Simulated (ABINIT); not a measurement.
Set up this calculation in ABINIT 10.8.3 (patched build), as the native input.

```
Task                : single point
Functional          : PBE
Potentials or basis : JTH PAW PBE v2.0
Cutoff              : 435 eV
k mesh              : 8 × 8 × 8
Occupations         : fermi-dirac, width 0.1 eV
Spin                : no spin polarisation
Fine-grid cutoff    : 870.764 eV
```

Crystal: TiPt.

```
Pt Ti
1.0
     3.19200    0.00000    0.00000
     0.00000    3.19200    0.00000
     0.00000    0.00000    3.19200
Pt Ti
1 1
Cartesian
  0.0000 0.0000 0.0000
  1.5960 1.5960 1.5960
```

The input as run:

run.abi

```
pp_dirpath "./"
pseudos "Pt.GGA_PBE-JTH.xml, Ti.GGA_PBE-JTH.xml"

acell 3.192 3.192 3.192 Angstrom
rprim
     1.0000000000     0.0000000000     0.0000000000
     0.0000000000     1.0000000000     0.0000000000
     0.0000000000     0.0000000000     1.0000000000
ntypat 2
znucl 78 22
natom 2
typat 1 2
xred
     0.0000000000     0.0000000000     0.0000000000
     0.5000000000     0.5000000000     0.5000000000

ecut 435.382180 eV
pawecutdg 32.0
pawxcdev 0

kptopt 1
ngkpt 8 8 8
nshiftk 1
shiftk 0.0 0.0 0.0

ixc 11

nband 15
occopt 3
tsmear 0.1 eV

nstep 100
tolvrs 1.0e-9

iomode 3
prtwf 0
prteig 0
prtebands 0
enunit 2
prtden 1
prtvha 1
prtvclmb 1
prtpot 1
```

Potentials or basis: JTH PAW PBE v2.0.

The run is started by

```console
$ abinit run.abi > log 2>&1
```

Results of the run:

```yaml
Pressure: -1.7 GPa
Band_gap_on_the_k_mesh: none (metal or under the smearing width)
Valence_electrons_inside_the_program's_atomic_spheres: Pt 8.64; Ti 10.09
```

Wall time 31 s on 1 thread of Arm Neoverse V1, on a shared host, peak memory 0.1 GiB.
